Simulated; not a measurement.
**How the vibrations of AlCu$_{3}$ change with volume**

All numbers below come from DFT PBEsol, scalar-relativistic, plane waves, PAW. Settings: 420 eV plane-wave cutoff, Γ-centred 12×12×12 mesh, Fermi-Dirac smearing of 0.15 eV. No spin polarisation. Phonons by linear response, acoustic sum rule imposed.

Equilibrium structure at this level:
```
CELL_PARAMETERS angstrom
0.00000 2.88406 2.88406
2.88406 0.00000 2.88406
2.88406 2.88406 0.00000
ATOMIC_POSITIONS crystal
Al 0.00000 0.00000 0.00000
Cu 0.50000 0.50000 0.50000
Cu 0.25000 0.25000 0.25000
Cu 0.75000 0.75000 0.75000
```

In a metal, frequencies depend on the k mesh and the smearing, soft modes most.

Cells at 0.98 and 1.02 times the equilibrium volume were relaxed in shape and atoms as far as symmetry leaves them free; γ = −d ln ν / d ln V, modes matched by rank. Linear response on a 2×2×2 q mesh; q in fractions of the reciprocal vectors.

(1) Give the frequencies (cm⁻¹) at the three volumes and the mode Grüneisen parameters.

(2) What pressures hold the two strained cells, and what bulk modulus follows?

## Answers

(1)
```
               q  0.98 V    V  1.02 V     γ  degeneracy
  0.00 0.00 0.00     171  162     154  2.52           3
  0.00 0.00 0.00     204  194     185  2.40           3
  0.00 0.00 0.00     310  298     287  1.86           3
 0.00 0.00 -0.50      90   85      81  2.54           2
 0.00 0.00 -0.50     107  101      96  2.60           2
 0.00 0.00 -0.50     137  132     128  1.80           1
 0.00 0.00 -0.50     153  148     142  1.87           1
 0.00 0.00 -0.50     218  208     199  2.20           1
 0.00 0.00 -0.50     226  216     207  2.24           2
 0.00 0.00 -0.50     314  302     291  1.87           2
 0.00 0.00 -0.50     316  305     294  1.80           1
0.00 -0.50 -0.50     30i  32i     34i     –           2
0.00 -0.50 -0.50     173  166     160  1.95           2
0.00 -0.50 -0.50     182  174     166  2.28           1
0.00 -0.50 -0.50     183  176     168  2.14           1
0.00 -0.50 -0.50     184  178     171  1.77           1
0.00 -0.50 -0.50     201  193     185  2.11           2
0.00 -0.50 -0.50     306  296     286  1.72           1
0.00 -0.50 -0.50     326  313     301  1.93           2
```

i marks imaginary modes: the cell is unstable against these displacements at all three volumes, and γ isn't given for them.

(2) 3.20 GPa at 0.98 V and -2.86 GPa at 1.02 V, so B = −dP/d ln V ≈ 152 GPa.

Wall times, where recorded: PBEsol single point (2 runs, 4 atoms), 6.8 s each on one thread of AMD EPYC 7R43 (Zen 3); PBEsol cell relaxation (4 atoms), 27 s on one thread of AMD EPYC 7R43 (Zen 3); PBEsol phonon run (3 runs), 4.2 to 4.7 min each on 2 threads of Intel Xeon Platinum 8488C (Sapphire Rapids). Launch command of the longest: `dft run input.yaml --threads 2 --pin off --max-ram 6144MiB --backend cpu --events-out ev --progress --plain --runs-dir out`. The times give a sense of scale, and aren't a controlled comparison. The hosts were shared with other jobs. The program was a development build.
